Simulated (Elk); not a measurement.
# TiRu: core-level binding energies, part 4 of 4

How much does it cost to lift a core electron of TiRu to the lowest free state? Whole and fractional holes are run in a cell of 4 atoms. Methods of the runs shown: Elk. Its runs: the reference run (Elk); hole of 1 electron in 3p3/2 of atom 3 (Ru) (Elk); hole of 0.5 electron in 3p3/2 of atom 3 (Ru) (Elk); hole of 1 electron in 3p1/2 of atom 3 (Ru) (Elk).

Elk 11.2.3 with local patches; atomic units in Elk's input and logs; a database cell (COD). Earlier steps stand in the parts before.

### Step 5. Hole of 1 electron in 3p1/2 of atom 3 (Ru), Elk

elk.in reads:

```
tasks
  0

xctype
  20

rgkmax
  7.0

gmaxvr
  12.0

lmaxapw
  8

lmaxo
  6

lmaxi
  3

nrmtscf
  1.5

nempty
  5

epspot
  1e-06

epsengy
  1e-05

maxscl
  120

lradstp
  4

swidth
  0.003

sppath
  './'

avec
  0.00000000000 5.79579002423 5.79579002423
  5.79579002423 0.00000000000 5.79579002423
  5.79579002423 5.79579002423 0.00000000000

atoms
  3
  'Ti.in'
  2
  0.250000000000 0.250000000000 0.250000000000   0.000 0.000 0.000
  0.750000000000 0.750000000000 0.750000000000   0.000 0.000 0.000
  'Ru_h1.in'
  1
  0.000000000000 0.000000000000 0.000000000000   0.000 0.000 0.000
  'Ru.in'
  1
  0.500000000000 0.500000000000 0.500000000000   0.000 0.000 0.000

ngridk
  7 7 7
```

Ti.in reads:

```
 'Ti'                                       : spsymb
 'titanium'                                 : spname
  -22.0000                                  : spzn
   87256.20317                              : spmass
  0.426401E-06    2.2800    49.1981    500    : rminsp, rmt, rmaxsp, nrmt
   9                                        : nstsp
   1   0   1   2.00000  T                   : nsp, lsp, ksp, occsp, spcore
   2   0   1   2.00000  T
   2   1   1   2.00000  T
   2   1   2   4.00000  T
   3   0   1   2.00000  F
   3   1   1   2.00000  F
   3   1   2   4.00000  F
   3   2   2   2.00000  F
   4   0   1   2.00000  F
   1                                        : apword
    0.1500   0  F                           : apwe0, apwdm, apwve
   0                                        : nlx
   5                                        : nlorb
   0   2                                    : lorbl, lorbord
    0.1500   0  F                           : lorbe0, lorbdm, lorbve
    0.1500   1  F
   1   2                                    : lorbl, lorbord
    0.1500   0  F                           : lorbe0, lorbdm, lorbve
    0.1500   1  F
   2   2                                    : lorbl, lorbord
    0.1500   0  F                           : lorbe0, lorbdm, lorbve
    0.1500   1  F
   0   2                                    : lorbl, lorbord
    0.1500   0  F                           : lorbe0, lorbdm, lorbve
   -2.2872   0  T
   1   2                                    : lorbl, lorbord
    0.1500   0  F                           : lorbe0, lorbdm, lorbve
   -1.4164   0  T
```

Ru_h1.in reads:

```
 'Ru_h1'    : spsymb
 'ruthenium'                                : spname
  -44.0000    : spzn
   184239.3393                              : spmass
  0.301511E-06    2.4700    45.0592    600    : rminsp, rmt, rmaxsp, nrmt
  15                                        : nstsp
   1   0   1   2.00000  T    : nsp, lsp, ksp, occsp, spcore
   2   0   1   2.00000  T
   2   1   1   2.00000  T
   2   1   2   4.00000  T
   3   0   1   2.00000  T
   3   1   1   1.00000  T
   3   1   2   4.00000  T
   3   2   2   4.00000  T
   3   2   3   6.00000  T
   4   0   1   2.00000  F
   4   1   1   2.00000  F
   4   1   2   4.00000  F
   4   2   2   4.00000  F
   4   2   3   4.00000  F
   5   0   1   1.00000  F
   1                                        : apword
    0.1500   0  F                           : apwe0, apwdm, apwve
   0                                        : nlx
   6                                        : nlorb
   0   2                                    : lorbl, lorbord
    0.1500   0  F                           : lorbe0, lorbdm, lorbve
    0.1500   1  F
   1   2                                    : lorbl, lorbord
    0.1500   0  F                           : lorbe0, lorbdm, lorbve
    0.1500   1  F
   2   2                                    : lorbl, lorbord
    0.1500   0  F                           : lorbe0, lorbdm, lorbve
    0.1500   1  F
   0   2                                    : lorbl, lorbord
    0.1500   0  F                           : lorbe0, lorbdm, lorbve
   -2.8048   0  T
   1   2                                    : lorbl, lorbord
    0.1500   0  F                           : lorbe0, lorbdm, lorbve
   -1.6670   0  T
   2   2                                    : lorbl, lorbord
    0.1500   0  F                           : lorbe0, lorbdm, lorbve
   -0.1922   0  T
```

Ru.in reads:

```
 'Ru'                                       : spsymb
 'ruthenium'                                : spname
  -44.0000                                  : spzn
   184239.3393                              : spmass
  0.301511E-06    2.4700    45.0592    600    : rminsp, rmt, rmaxsp, nrmt
  15                                        : nstsp
   1   0   1   2.00000  T                   : nsp, lsp, ksp, occsp, spcore
   2   0   1   2.00000  T
   2   1   1   2.00000  T
   2   1   2   4.00000  T
   3   0   1   2.00000  T
   3   1   1   2.00000  T
   3   1   2   4.00000  T
   3   2   2   4.00000  T
   3   2   3   6.00000  T
   4   0   1   2.00000  F
   4   1   1   2.00000  F
   4   1   2   4.00000  F
   4   2   2   4.00000  F
   4   2   3   3.00000  F
   5   0   1   1.00000  F
   1                                        : apword
    0.1500   0  F                           : apwe0, apwdm, apwve
   0                                        : nlx
   6                                        : nlorb
   0   2                                    : lorbl, lorbord
    0.1500   0  F                           : lorbe0, lorbdm, lorbve
    0.1500   1  F
   1   2                                    : lorbl, lorbord
    0.1500   0  F                           : lorbe0, lorbdm, lorbve
    0.1500   1  F
   2   2                                    : lorbl, lorbord
    0.1500   0  F                           : lorbe0, lorbdm, lorbve
    0.1500   1  F
   0   2                                    : lorbl, lorbord
    0.1500   0  F                           : lorbe0, lorbdm, lorbve
   -2.8048   0  T
   1   2                                    : lorbl, lorbord
    0.1500   0  F                           : lorbe0, lorbdm, lorbve
   -1.6670   0  T
   2   2                                    : lorbl, lorbord
    0.1500   0  F                           : lorbe0, lorbdm, lorbve
   -0.1922   0  T
```

Launch:

```bash
OMP_NUM_THREADS=1 elk
```

Standard output:

```text
┌─────────────────────────────────┐
│ Elk code version 11.2.3 started │
└─────────────────────────────────┘

Info(readinput): the functional depends on the density's gradient
 twice the muffin-tin radial points are taken where nrmtscf is not given

┌──────────────────┐
│ Current task : 0 │
└──────────────────┘

┌──────────────────┐
│ Elk code stopped │
└──────────────────┘
```

INFO.OUT:

```text
[... 109 lines as in the session's run before ...]
Total core charge       :    75.00000000
Total valence charge    :    57.00000000
[... 27 lines as in the session's run before ...]
┌──────────────────────────────┐
│ Self-consistent loop started │
└──────────────────────────────┘

┌─────────────────┐
│ Loop number : 1 │
└─────────────────┘

Energies :
 Fermi                       :     0.30632535937775
 sum of occupied eigenvalues :     -6409.9772722950
 electron kinetic            :      11118.455779547
 core electron kinetic       :      10719.808762526
 Coulomb                     :     -21523.696595954
 Coulomb potential           :     -17096.961266332
 nuclear-nuclear             :     -1452.5729716305
 electron-nuclear            :     -23092.136867987
 Hartree                     :      3021.0132436633
 Madelung                    :     -12975.215962788
 xc potential                :     -431.47178550992
 exchange                    :     -343.06448944440
 correlation                 :     -6.6077516511232
 electron entropic           :    -0.29205405766375E-02
 total energy                :     -10754.915978044

Density of states at Fermi energy :    101.5271682
 (states/Hartree/unit cell)

Estimated indirect band gap :   0.1020378600E-02
 from k-point 20 to k-point 5
Estimated direct band gap   :   0.1112831039E-02
 at k-point 20

Charges :
 core                        :    75.00000000
 valence                     :    57.00000000
 interstitial                :    7.047910262
 muffin-tins (core leakage)
  species : 1 (Ti)
   atom 1                    :    20.43368862     ( -0.7458491069E-06)
   atom 2                    :    20.43368862     ( -0.7458491069E-06)
  species : 2 (Ru_h1)
   atom 1                    :    42.09092851     ( -0.1033469715E-05)
  species : 3 (Ru)
   atom 1                    :    41.99378398     ( -0.1015436599E-05)
 total in muffin-tins        :    124.9520897
 total calculated charge     :    131.9993314
 total charge                :    132.0000000
 error                       :   0.6686204923E-03

┌─────────────────┐
│ Loop number : 2 │
└─────────────────┘

Energies :
 Fermi                       :     0.30693911561410
 sum of occupied eigenvalues :     -6410.1775664161
 electron kinetic            :      11119.029629109
 core electron kinetic       :      10719.749618167
 Coulomb                     :     -21524.420245304
 Coulomb potential           :     -17096.087107266
 nuclear-nuclear             :     -1452.5729716305
 electron-nuclear            :     -23094.498908842
 Hartree                     :      3022.6516351682
 Madelung                    :     -12976.376691671
 xc potential                :     -433.12008825957
 exchange                    :     -343.11117294071
 correlation                 :     -6.6077103920777
 electron entropic           :    -0.29572576953074E-02
 total energy                :     -10755.112456785

Density of states at Fermi energy :    102.6454160
 (states/Hartree/unit cell)

Estimated indirect band gap :   0.1385290493E-02
 from k-point 20 to k-point 19
Estimated direct band gap   :   0.1639934211E-02
 at k-point 20

Charges :
 core                        :    75.00000000
 valence                     :    57.00000000
 interstitial                :    7.015293918
 muffin-tins (core leakage)
  species : 1 (Ti)
   atom 1                    :    20.39699929     ( -0.7458504925E-06)
   atom 2                    :    20.39699929     ( -0.7458504925E-06)
  species : 2 (Ru_h1)
   atom 1                    :    42.15096692     ( -0.1033665978E-05)
  species : 3 (Ru)
   atom 1                    :    42.03974058     ( -0.1015802663E-05)
 total in muffin-tins        :    124.9847061
 total calculated charge     :    131.9993340
 total charge                :    132.0000000
 error                       :   0.6660338590E-03

RMS change in Kohn-Sham potential (target) :   0.3159104690     (  0.1000000000E-05)
Absolute change in total energy (target)   :   0.1964787414     (  0.1000000000E-04)

[... loops left out ...]

┌──────────────────┐
│ Loop number : 18 │
└──────────────────┘

Energies :
 Fermi                       :     0.40487746684283
 sum of occupied eigenvalues :     -6401.7152403207
 electron kinetic            :      11135.164440274
 core electron kinetic       :      10719.114063987
 Coulomb                     :     -21538.491911977
 Coulomb potential           :     -17080.031954892
 nuclear-nuclear             :     -1452.5729716305
 electron-nuclear            :     -23139.640897903
 Hartree                     :      3053.7219575564
 Madelung                    :     -12998.475934531
 xc potential                :     -456.84772570280
 exchange                    :     -344.28584927481
 correlation                 :     -6.6020150217119
 electron entropic           :    -0.28387328525522E-02
 total energy                :     -10754.218174732

Density of states at Fermi energy :    97.00640830
 (states/Hartree/unit cell)

Estimated indirect band gap :   0.3892107481E-03
 from k-point 19 to k-point 20
Estimated direct band gap   :   0.1320335369E-01
 at k-point 10

Charges :
 core                        :    75.00000000
 valence                     :    57.00000000
 interstitial                :    6.137824869
 muffin-tins (core leakage)
  species : 1 (Ti)
   atom 1                    :    20.15842711     ( -0.7459219855E-06)
   atom 2                    :    20.15842711     ( -0.7459219855E-06)
  species : 2 (Ru_h1)
   atom 1                    :    42.84734364     ( -0.1037056485E-05)
  species : 3 (Ru)
   atom 1                    :    42.69797727     ( -0.1023362991E-05)
 total in muffin-tins        :    125.8621751
 total calculated charge     :    131.9992566
 total charge                :    132.0000000
 error                       :   0.7433743626E-03

RMS change in Kohn-Sham potential (target) :   0.3461637831E-06 (  0.1000000000E-05)
Absolute change in total energy (target)   :   0.3275545168E-06 (  0.1000000000E-04)

Convergence targets achieved

┌──────────────────┐
│ Loop number : 19 │
└──────────────────┘

Energies :
 Fermi                       :     0.40487741953098
 sum of occupied eigenvalues :     -6401.7152424023
 electron kinetic            :      11135.164433327
 core electron kinetic       :      10719.114061372
 Coulomb                     :     -21538.491908071
 Coulomb potential           :     -17080.031960176
 nuclear-nuclear             :     -1452.5729716305
 electron-nuclear            :     -23139.640884674
 Hartree                     :      3053.7219482336
 Madelung                    :     -12998.475927983
 xc potential                :     -456.84771555346
 exchange                    :     -344.28584904860
 correlation                 :     -6.6020150196234
 electron entropic           :    -0.28387332453988E-02
 total energy                :     -10754.218177545

Density of states at Fermi energy :    97.00642381
 (states/Hartree/unit cell)

Estimated indirect band gap :   0.3892091126E-03
 from k-point 19 to k-point 20
Estimated direct band gap   :   0.1320334968E-01
 at k-point 10

Charges :
 core                        :    75.00000000
 valence                     :    57.00000000
 interstitial                :    6.137824990
 muffin-tins (core leakage)
  species : 1 (Ti)
   atom 1                    :    20.15842746     ( -0.7459219749E-06)
   atom 2                    :    20.15842746     ( -0.7459219749E-06)
  species : 2 (Ru_h1)
   atom 1                    :    42.84734366     ( -0.1037056517E-05)
  species : 3 (Ru)
   atom 1                    :    42.69797642     ( -0.1023362575E-05)
 total in muffin-tins        :    125.8621750
 total calculated charge     :    131.9992566
 total charge                :    132.0000000
 error                       :   0.7433751005E-03

┌──────────────────────────────┐
│ Self-consistent loop stopped │
└──────────────────────────────┘

Wrote STATE.OUT
```

EVALCORE.OUT:

```text
Species :    1 (Ti), atom :    1
 n =  1, l =  0, k =  1 :   -178.3007106
 n =  2, l =  0, k =  1 :   -19.14054100
 n =  2, l =  1, k =  1 :   -15.87522469
 n =  2, l =  1, k =  2 :   -15.66315334

Species :    1 (Ti), atom :    2
 n =  1, l =  0, k =  1 :   -178.3007106
 n =  2, l =  0, k =  1 :   -19.14054100
 n =  2, l =  1, k =  1 :   -15.87522469
 n =  2, l =  1, k =  2 :   -15.66315334

Species :    2 (Ru_h1), atom :    1
 n =  1, l =  0, k =  1 :   -806.5742020
 n =  2, l =  0, k =  1 :   -116.3429272
 n =  2, l =  1, k =  1 :   -107.5776327
 n =  2, l =  1, k =  2 :   -102.7571638
 n =  3, l =  0, k =  1 :   -20.58091533
 n =  3, l =  1, k =  1 :   -17.17826655
 n =  3, l =  1, k =  2 :   -16.34545171
 n =  3, l =  2, k =  2 :   -10.33543048
 n =  3, l =  2, k =  3 :   -10.17164499

Species :    3 (Ru), atom :    1
 n =  1, l =  0, k =  1 :   -805.2577674
 n =  2, l =  0, k =  1 :   -115.3121670
 n =  2, l =  1, k =  1 :   -106.5080458
 n =  2, l =  1, k =  2 :   -101.6965619
 n =  3, l =  0, k =  1 :   -19.87638681
 n =  3, l =  1, k =  1 :   -16.46144371
 n =  3, l =  1, k =  2 :   -15.64493327
 n =  3, l =  2, k =  2 :   -9.602916876
 n =  3, l =  2, k =  3 :   -9.443810529
```

Run time: 20 s. Hardware: 1 thread of Arm Neoverse V1, shared host; peak memory 0.07 GiB.

In short: no gap.

### Step 6. All runs together

Levels count down from each run's Fermi level.

| atom | shell | hole (e) | level, ground state (eV) | level, with hole (eV) | total energy over the ground state (eV) |
| --- | --- | --- | --- | --- | --- |
| Ru3 | 3p3/2 | 1 | 436.56 | 455.38 | 446.06 |
| Ru3 | 3p3/2 | 0.5 | 436.56 | 446.21 | 220.68 |
| Ru3 | 3p1/2 | 1 | 458.78 | 478.46 | 468.71 |

### Step 7. Summary of results

This closing draws on all 4 parts.

```
                       quantity      value
   Ru3 3p3/2, whole hole (ΔSCF)  446.06 eV
Ru3 3p3/2, level at half a hole  446.21 eV
   Ru3 3p1/2, whole hole (ΔSCF)  468.71 eV
```

What this shows: The whole hole in Ru3 3p3/2 costs 446.1 eV, 9.5 eV more than the ground-state eigenvalue: Kohn-Sham core levels lie too high. The level at half a hole, 446.2 eV, comes within 0.2 eV of it, as the transition-state rule says. The hole repeats with the cell, 4.3 Å apart at the least, so its images interact; absolute binding energies also hang on the functional by some eV.
